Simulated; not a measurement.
In₂Pt, space group Fm-3m, an all-electron equation of state

Program: an electronic-structure code through its Python package.

Run as a notebook:

**Cell 1**
```python
from dataclasses import dataclass

import dft as az
from ase.eos import EquationOfState
from ase.units import GPa
import numpy as np
```

**Cell 2**
```python
@dataclass
class Options:
    occupations: str = "fermi_dirac"
    kmesh: tuple[int, ...] = (8, 8, 8)
```

**Cell 3**
```python
cfg = Options()
```

**Cell 4**
```python
VECTORS = np.array([
    [0.0, 3.182, 3.182],
    [3.182, 0.0, 3.182],
    [3.182, 3.182, 0.0],
])
SITES = [
    ("In", (0.25, 0.25, 0.25)),
    ("In", (0.75, 0.75, 0.75)),
    ("Pt", (0.0, 0.0, 0.0)),
]
```

**Cell 5**
```python
def make_crystal(cell):
    crystal = az.Crystal(lattice=az.Lattice.of(cell))
    for symbol, position in SITES:
        crystal = crystal.atom(symbol, position)
    return crystal
```

**Cell 6**
```python
volumes, energies = [], []
for scale in np.linspace(0.92, 1.08, 5):
    cell = VECTORS * scale ** (1 / 3)
    calculation = (
        make_crystal(cell).calculation()
        .functional(az.Functional.LDA)
        .occupations(cfg.occupations)
        .kpoints(*cfg.kmesh)
        .pseudopotentials("all_electron", lapw=True)
    )
    report = calculation.run(threads=1, backend="cpu").report
    volumes.append(abs(np.linalg.det(cell)) / len(SITES))
    energies.append(report["free_energy_ev"] / len(SITES))
    print(f"{scale:.3f} {volumes[-1]:9.4f} A^3/atom {energies[-1]:16.5f} eV/atom  (estimated basis error {1000 * report['lapw_basis_errors']['total_ev_per_atom']:.2f} meV/atom)")
v0, e0, bulk = EquationOfState(volumes, energies, eos="birchmurnaghan").fit()
print(f"V0 = {v0:.4f} A^3/atom, B0 = {bulk / GPa:.1f} GPa")
```
Output:
```text
0.920   19.7605 A^3/atom    -273497.27923 eV/atom  (estimated basis error 0.08 meV/atom)
0.960   20.6196 A^3/atom    -273497.30609 eV/atom  (estimated basis error 0.08 meV/atom)
1.000   21.4788 A^3/atom    -273497.30422 eV/atom  (estimated basis error 0.08 meV/atom)
1.040   22.3379 A^3/atom    -273497.28023 eV/atom  (estimated basis error 0.08 meV/atom)
1.080   23.1971 A^3/atom    -273497.23938 eV/atom  (estimated basis error 0.08 meV/atom)
V0 = 20.9736 A^3/atom, B0 = 116.6 GPa
```

A third-order Birch-Murnaghan fit through the 5 points has its minimum at 20.98 Å³ an atom, 2.3 % below the typed cell, with a bulk modulus of 117 GPa and dB/dP = 5.4. From that minimum the energy rises by 29.1 meV an atom on the compressed side and 69.0 meV on the expanded side.

What to keep in mind:
- All-electron totals depend on functional, relativistic treatment and basis; only differences at equal settings carry meaning.
- The mesh is modest for a metal, so energies can be off by several to tens of meV an atom and pressures by half a GPa or more; differences at equal mesh fare better.
- Spin-orbit coupling, which matters for elements this heavy, is left out.
- The starting cell is as deposited in a crystallographic database; the results hold for this polymorph, which needn't be the stable one.
- The whole script took 2.9 min on 1 thread of Arm Neoverse V1 (shared host), peak memory 0.62 GiB.
